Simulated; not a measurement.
# Cu3Pd (Pm-3m): equation of state

Aim: energy against volume of Cu3Pd in PBE, for its equilibrium volume and stiffness.

All numbers are computed with an electronic-structure code; they aren't measurements. Logs are shortened: lines on timing, memory, paths and dates and some standing lists are left out, and cuts for length are marked.

### Step 1. The crystal as given

Symmetry: Pm-3m, No. 221, cubic system. The conventional cell has a = 3.690 Å, b = 3.690 Å, c = 3.690 Å, α = 90.00°, β = 90.00°, γ = 90.00°. Pd (site symmetry m-3m) has 12 Cu at 2.61 Å as nearest neighbours. Cu (site symmetry 4/mmm) is surrounded by 4 Pd at 2.61 Å and 8 Cu at 2.61 Å.

### Step 2. Single point, PBE, 11.81 Å³/atom (volume scaled by 0.94)

input.yaml reads:

```yaml
crystal:
  lattice:
    - [3.6146727412, 0.0, 0.0]
    - [0.0, 3.6146727412, 0.0]
    - [0.0, 0.0, 3.6146727412]
  atoms:
    - { symbol: Pd, position: [0.0, 0.0, 0.0] }
    - { symbol: Cu, position: [0.5, 0.5, 0.0] }
    - { symbol: Cu, position: [0.5, 0.0, 0.5] }
    - { symbol: Cu, position: [0.0, 0.5, 0.5] }
hamiltonian:
  xc: pbe
  pseudopotentials: { kind: paw }
kpoints:
  mp_grid: { grid: [7, 7, 7] }
scf:
  occupations: { method: fermi_dirac, width: 0.05 }
output:
  forces: true
  stress: true
  eigenvalues: true
  write_density: true
  write_potential: true
  elf: true
  volumetric_format: npy
```

Potentials or basis: built-in PAW.

Started as:

```sh
dft run input.yaml --threads 2 --pin off --max-ram 5120MiB --backend cpu --events-out ev --progress --plain --runs-dir out
```

The program printed:

```text
Warning: RAYON_NUM_THREADS=2 ignored (pool sized by the plan → 2); use --threads N
Engine: dft, aarch64-unknown-linux-gnu
Pseudopotentials: kind: paw
Pseudopotential: Pd, paw, valence charge 18, recommended cutoff 420 eV (normal), Pd.paw
Pseudopotential: Cu, paw, valence charge 19, recommended cutoff 420 eV (normal), Cu.paw
Functional definition: PBE
  parameter kappa = 0.804
  parameter beta = 0.06672455060314922
  exchange = pbe_x(kappa = kappa, mu = beta*pi^2/3)
  correlation = pbe_c(beta = beta)
Crystal: 4 atoms, lattice volume = 47.229 Å³
Basis set: ecut = 420 eV, 925 PW (Γ), exchange–correlation on 50×50×50 points (8 copies of the dense FFT grid, shifted against one another)
Bands: 45, of which v1, the nominal top of the filled ones, is band 38 counted from 1 (37 counted from 0)
Symmetry: 48 space group operations
Space group: Pm-3m (ITA 221), of the structure as read, at distance tolerance 3.6e-5 Å
k-points: 20 of 343
Non-local potential: Pd, projectors of the file, l = 0: 2, l = 1: 2, l = 2: 2, l = 3: 1
Non-local potential: Cu, projectors of the file, l = 0: 3, l = 1: 2, l = 2: 3, l = 3: 1
PAW form: soft (Blöchl's): semilocal exchange-correlation on the pseudo side does not see the compensation charge
PAW one-centre angular grid: Pd, 590 points (default); XC on 64 Gauss nodes
PAW one-centre angular grid: Cu, 590 points (default); XC on 64 Gauss nodes
Initial density: superposition of atomic densities (neutral atoms: chi_scale 0, normalization atom), corrected by the library's trained network
Initial wavefunctions: pseudopotential atomic-orbital guess
Functional: x = pbe(κ = 0.804, μ = 0.2195149727645171), c = pbe(β = 0.06672455060314922)
SCF iter   1: F=—  HF=-26848.575807 eV  |F-HF|=—  |Δ(HF+E_count)|=         —  Δρ=5.02e-3  dr2=1.47e-2  ethr=1.77e-3  ⟨swp⟩=6.2  Hψ=3331  notcnv=0  defer=1
preconditioner: auto → Resta (q_TF=auto, 2.947 Å⁻¹)  ε∞=12.8  [insulator: Δε(μ)=0.200 eV  Ē_g=10.309 eV  σ=0.050 eV  W_gap=0.71  n_scr=18 (ndim 8)  ℏωp=35.4 eV  f_vac=0.000  D(μ)=1.18/eV (n_scr^D=6)  ε∞_Penn≈12.8]
SCF iter   2: F=—  HF=-26848.573488 eV  |F-HF|=—  |Δ(HF+E_count)|=   2.32e-3  Δρ=2.22e-3  dr2=3.21e-3  ethr=1.95e-5  ⟨swp⟩=2.0  Hψ=1259  notcnv=0  defer=11
SCF iter   3: F=—  HF=-26848.572968 eV  |F-HF|=—  |Δ(HF+E_count)|=   5.20e-4  Δρ=5.76e-4  dr2=1.43e-4  ethr=4.28e-6  ⟨swp⟩=1.4  Hψ=922  notcnv=0  defer=11
SCF iter   4: F=—  HF=-26848.572947 eV  |F-HF|=—  |Δ(HF+E_count)|=   2.10e-5  Δρ=3.03e-4  dr2=3.87e-5  ethr=1.90e-7  ⟨swp⟩=2.0  Hψ=1275  notcnv=0  defer=11
SCF iter   5: F=—  HF=-26848.572953 eV  |F-HF|=—  |Δ(HF+E_count)|=   6.39e-6  Δρ=6.43e-5  dr2=1.23e-6  ethr=5.16e-8  ⟨swp⟩=2.0  Hψ=1182  notcnv=0  defer=11
SCF iter   6: F=-26848.572953 eV  HF=-26848.572953 eV  |F-HF|=1.68e-8  |Δ(HF+E_count)|=   5.42e-8  Δρ=1.26e-5  dr2=5.74e-8  ethr=1.33e-10  ⟨swp⟩=9.7  Hψ=6577  notcnv=0
SCF 1 converged in 6 iterations: F = -26848.572953 eV  dr2 = 5.74e-8
SCF converged after 6 iterations
Free energy (F): -26848.572953 eV
Harris-Foulkes:  -26848.572953 eV  (|F-HF|=1.68e-8)
Internal energy: -26848.561946 eV  (E = F + TS)
E sigma→0 (E₀):  -26848.567450 eV
Entropy (-TS):   -0.011008 eV (-2.752 meV/atom)
Fermi energy:    18.990249 eV
--- Per-component energies (eV) ---
  E_band       = -1099.383984
  E_kinetic    = 1419.552609
  E_local      = -13603.291782  (includes V_loc(G=0)·N_el)
  E_nonlocal   = 1388.500753
  E_hartree    = 5972.604457
  E_xc         = -440.021875
  E_vxc        = -562.010326  (∫ρ·V_xc dr)
  E_paw        = -8740.273745  (= ΣΔE_a)
  E_vpaw       = -1687.358934  (= ΣTr[D̂ρ^β])
  E_aug_tail   = 0.001095  (compensation charges beyond the density's cutoff)
  E_ewald      = -12845.633459
  E_smearing   = -0.011008  (= −TS)
  E_closure    = 0.000000  (closes the sum)
  Σ components = -26848.572953   (vs F -26848.572953, Δ=0.00e0)
--- Forces (eV/Å), atoms counted from 1 ---
  atom   1  Pd    -0.00000000    -0.00000000    -0.00000000
  atom   2  Cu    -0.00000000     0.00000000     0.00000000
  atom   3  Cu    -0.00000000    -0.00000000     0.00000000
  atom   4  Cu     0.00000000    -0.00000000    -0.00000000
  max |Σ_I F_I| component: 7.10e-29 eV/Å
--- Stress (GPa, compression-positive) ---
       16.160292      -0.000000       0.000000
       -0.000000      16.160292       0.000000
        0.000000       0.000000      16.160292
  P = ⅓ Tr σ = 16.1603 GPa (161.603 kbar)
--- Band table (eV; the first three rows and the last of 20) ---
  k-point 0: bands = ["-93.3538", "-93.3399", "-93.3399", "-65.3667", "-50.7720", "-50.7720", "-50.7720", "-50.7035", "-50.7035", "-50.7035", "-50.6909", "-50.6909", "-50.6909", "-31.1135", "-31.1135", "-31.1135", "9.8499", "13.3923", "13.3923", "14.2010", "14.2010", "14.2010", "14.3280", "16.0947", "16.0947", "16.0947", "17.0748", "17.0748", "17.6010", "17.7404", "17.7404", "17.7404", "18.1156", "18.1156", "18.5863", "18.5863", "18.5863", "21.0014", "21.0014", "21.0014", "27.6683", "27.8296", "27.8296", "31.3910", "31.3910"]
  k-point 1: bands = ["-93.3532", "-93.3405", "-93.3399", "-65.3667", "-50.7703", "-50.7703", "-50.7689", "-50.7041", "-50.7041", "-50.7036", "-50.6942", "-50.6921", "-50.6921", "-31.1155", "-31.1135", "-31.1135", "10.1094", "13.4989", "13.5169", "14.2787", "14.2936", "14.2936", "14.4067", "16.0043", "16.1648", "16.1648", "16.9980", "17.1011", "17.4354", "17.4354", "17.5269", "17.7406", "17.9661", "18.0345", "18.1712", "18.1712", "18.5809", "19.8820", "21.7986", "21.7986", "27.7449", "27.7707", "29.3403", "30.9246", "31.0754"]
  k-point 2: bands = ["-93.3515", "-93.3422", "-93.3400", "-65.3666", "-50.7661", "-50.7661", "-50.7606", "-50.7059", "-50.7059", "-50.7039", "-50.7028", "-50.6944", "-50.6944", "-31.1201", "-31.1136", "-31.1136", "10.8587", "13.6178", "13.8344", "14.4928", "14.5685", "14.5685", "14.6453", "15.7611", "16.3698", "16.3698", "16.6560", "16.6560", "16.7947", "17.1563", "17.3064", "17.4556", "17.6456", "17.6456", "17.7409", "17.8681", "18.1866", "18.5696", "23.3961", "23.3961", "27.6138", "27.8079", "29.4617", "29.4617", "30.1537"]
  k-point 19: bands = ["-93.3450", "-93.3443", "-93.3443", "-65.3659", "-50.8078", "-50.7389", "-50.7387", "-50.7387", "-50.7204", "-50.7204", "-50.6797", "-50.6797", "-50.6794", "-31.1208", "-31.1206", "-31.1206", "13.2777", "13.3926", "13.3926", "14.4345", "15.8228", "15.8228", "15.9659", "16.0951", "16.0951", "16.1253", "16.1253", "16.1962", "17.0223", "17.1673", "17.1673", "17.6077", "17.8257", "17.8674", "17.8674", "18.0685", "18.0685", "19.1271", "19.3954", "19.3954", "24.4190", "24.4190", "24.7344", "25.7643", "38.0077"]
```

It took 1.6 s on 2 threads of Arm Neoverse V2, shared host; peak memory 0.34 GiB.

What came out:

```yaml
Free_energy: -26848.5730 eV
Pressure: 16.2 GPa
Band_gap_on_the_k_mesh: none (metal or under the smearing width)
```

### Step 3. Single point, PBE, 12.06 Å³/atom (volume scaled by 0.96)

Changes to input.yaml since step 2:

```diff
@@ -2,5 +2,5 @@
   lattice:
-    - [3.6146727412, 0.0, 0.0]
-    - [0.0, 3.6146727412, 0.0]
-    - [0.0, 0.0, 3.6146727412]
+    - [3.6401290217, 0.0, 0.0]
+    - [0.0, 3.6401290217, 0.0]
+    - [0.0, 0.0, 3.6401290217]
   atoms:
```

Potentials or basis: built-in PAW.

Started as:

```sh
dft run input.yaml --threads 2 --pin off --max-ram 5120MiB --backend cpu --events-out ev --progress --plain --runs-dir out
```

Run time: 1.6 s. Hardware: 2 threads of Arm Neoverse V2, shared host; peak memory 0.34 GiB.

Results (log left out):

- Free energy: -26848.6598 eV
- Pressure: 11.6 GPa
- Band gap on the k mesh: none (metal or under the smearing width)

### Step 4. Single point, PBE, 12.31 Å³/atom (volume scaled by 0.98)

Changes to input.yaml since step 3:

```diff
@@ -2,5 +2,5 @@
   lattice:
-    - [3.6401290217, 0.0, 0.0]
-    - [0.0, 3.6401290217, 0.0]
-    - [0.0, 0.0, 3.6401290217]
+    - [3.6652341531, 0.0, 0.0]
+    - [0.0, 3.6652341531, 0.0]
+    - [0.0, 0.0, 3.6652341531]
   atoms:
@@ -21,5 +21 @@
   eigenvalues: true
-  write_density: true
-  write_potential: true
-  elf: true
-  volumetric_format: npy
```

Started as:

```sh
dft run input.yaml --threads 2 --pin off --max-ram 5120MiB --backend cpu --events-out ev --progress --plain --runs-dir out
```

Wall time 1.2 s (2 threads of Arm Neoverse V2, shared host); peak memory 0.33 GiB.

It converged, with:

```
Free energy            : -26848.7197 eV
Pressure               : 7.6 GPa
Band gap on the k mesh : none (metal or under the smearing width)
```

### Step 5. Single point, PBE, 12.56 Å³/atom

Changes to input.yaml since step 4:

```diff
@@ -2,5 +2,5 @@
   lattice:
-    - [3.6652341531, 0.0, 0.0]
-    - [0.0, 3.6652341531, 0.0]
-    - [0.0, 0.0, 3.6652341531]
+    - [3.69, 0.0, 0.0]
+    - [0.0, 3.69, 0.0]
+    - [0.0, 0.0, 3.69]
   atoms:
@@ -21 +21,5 @@
   eigenvalues: true
+  write_density: true
+  write_potential: true
+  elf: true
+  volumetric_format: npy
```

Started as:

```sh
dft run input.yaml --threads 2 --pin off --max-ram 5120MiB --backend cpu --events-out ev --progress --plain --runs-dir out
```

Run time: 1.6 s. Hardware: 2 threads of Arm Neoverse V2, shared host; peak memory 0.34 GiB.

Results (log left out):

| Quantity | Value |
| --- | --- |
| Free energy | -26848.7558 eV |
| Pressure | 4.0 GPa |
| Band gap on the k mesh | none (metal or under the smearing width) |

### Step 6. Single point, PBE, 12.81 Å³/atom (volume scaled by 1.02)

Changes to input.yaml since step 5:

```diff
@@ -2,5 +2,5 @@
   lattice:
-    - [3.69, 0.0, 0.0]
-    - [0.0, 3.69, 0.0]
-    - [0.0, 0.0, 3.69]
+    - [3.7144377983, 0.0, 0.0]
+    - [0.0, 3.7144377983, 0.0]
+    - [0.0, 0.0, 3.7144377983]
   atoms:
```

Potentials or basis: built-in PAW.

Started as:

```sh
dft run input.yaml --threads 2 --pin off --max-ram 5120MiB --backend cpu --events-out ev --progress --plain --runs-dir out
```

Run time: 1.6 s. Hardware: 2 threads of Arm Neoverse V2, shared host; peak memory 0.34 GiB.

It converged, with:

```yaml
Free_energy: -26848.7707 eV
Pressure: 0.8 GPa
Band_gap_on_the_k_mesh: none (metal or under the smearing width)
```

### Step 7. Single point, PBE, 13.06 Å³/atom (volume scaled by 1.04)

Changes to input.yaml since step 6:

```diff
@@ -2,5 +2,5 @@
   lattice:
-    - [3.7144377983, 0.0, 0.0]
-    - [0.0, 3.7144377983, 0.0]
-    - [0.0, 0.0, 3.7144377983]
+    - [3.7385582001, 0.0, 0.0]
+    - [0.0, 3.7385582001, 0.0]
+    - [0.0, 0.0, 3.7385582001]
   atoms:
@@ -21,5 +21 @@
   eigenvalues: true
-  write_density: true
-  write_potential: true
-  elf: true
-  volumetric_format: npy
```

Started as:

```sh
dft run input.yaml --threads 2 --pin off --max-ram 5120MiB --backend cpu --events-out ev --progress --plain --runs-dir out
```

Wall time 1.2 s (2 threads of Arm Neoverse V2, shared host); peak memory 0.34 GiB.

Results (log left out):

| Item | Value |
| --- | --- |
| Free energy | -26848.7669 eV |
| Pressure | -2.0 GPa |
| Band gap on the k mesh | none (metal or under the smearing width) |

### Step 8. Single point, PBE, 13.31 Å³/atom (volume scaled by 1.06)

Changes to input.yaml since step 7:

```diff
@@ -2,5 +2,5 @@
   lattice:
-    - [3.7385582001, 0.0, 0.0]
-    - [0.0, 3.7385582001, 0.0]
-    - [0.0, 0.0, 3.7385582001]
+    - [3.7623713147, 0.0, 0.0]
+    - [0.0, 3.7623713147, 0.0]
+    - [0.0, 0.0, 3.7623713147]
   atoms:
```

Started as:

```sh
dft run input.yaml --threads 2 --pin off --max-ram 5120MiB --backend cpu --events-out ev --progress --plain --runs-dir out
```

It took 1.3 s on 2 threads of Arm Neoverse V2, shared host; peak memory 0.34 GiB.

It converged, with:

```yaml
Free_energy: -26848.7464 eV
Pressure: -4.5 GPa
Band_gap_on_the_k_mesh: none (metal or under the smearing width)
```

### Step 9. Equation of state, PBE

Potentials or basis: built-in PAW.

This step only gathers the single runs of the series.

What came out:

| Item | Value |
| --- | --- |
| Equilibrium volume | 12.88 Å³/atom |
| Bulk modulus | 148 GPa |
| Pressure derivative of the bulk modulus | 5.1 |

Energy against volume, from the lowest point:
| volume (Å³/atom) | energy (meV/atom) |
| --- | --- |
| 11.807 | 49.45 |
| 12.058 | 27.75 |
| 12.310 | 12.75 |
| 12.561 | 3.73 |
| 12.812 | 0.00 |
| 13.063 | 0.96 |
| 13.315 | 6.09 |
